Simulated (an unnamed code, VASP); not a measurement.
SnGe3 in VASP and in the unnamed code

```
CELL_PARAMETERS angstrom
-2.18200 2.18200 4.44966
2.18200 -2.18200 4.44966
2.18200 2.18200 -4.44966
ATOMIC_POSITIONS crystal
Sn 0.00000 0.00000 0.00000
Ge 0.50000 0.50000 0.00000
Ge 0.25000 0.75000 0.50000
Ge 0.75000 0.25000 0.50000
```

The cell comes from a database or a generator and needn't be the stable form of this composition.

Alike in both runs: task single point; functional PBE; k mesh 9 × 9 × 9; occupations fermi-dirac, width 0.05 eV; no spin polarisation.

|  | VASP | unnamed code |
| --- | --- | --- |
| version | VASP 6.6.1 | unnamed code |
| potentials or method | VASP PAW PBE potentials, release 64 (Sn_d, Ge_d) | unnamed-code PAW |
| plane-wave cutoff (eV) | 520 | 420 |
| valence electrons in the cell | 56 | 56 |

|  | VASP | unnamed code | unnamed code less VASP |
| --- | --- | --- | --- |
| gap on the k mesh at the Fermi level (eV) | none | none | - |
| pressure (GPa) | 1.3 | 1.3 | +0.01 |
| largest component of the traceless stress (GPa) | 0.46 | 0.46 | -0.001 |

A gap of «none» marks a metal or a gap that the smearing closes.

Time and hardware:

|  | VASP | unnamed code |
| --- | --- | --- |
| wall time | not given | 13 s |
| run on | 1 core | 2 threads |
| processor | Intel Xeon Platinum 8488C (Sapphire Rapids) | Intel Xeon at 2.5 GHz (Skylake/Cascade Lake) |
| launch command | `mpirun -np 1 vasp_std > vasp.out` | `dft run input.yaml --threads 2 --pin off --max-ram 5120MiB --backend cpu --events-out ev --progress --plain --runs-dir out` |

Each time is that of a single run on a shared host, so it is rough. A time includes anything else that the run computed. The unnamed code was a development build. These times show the scale of the cost.
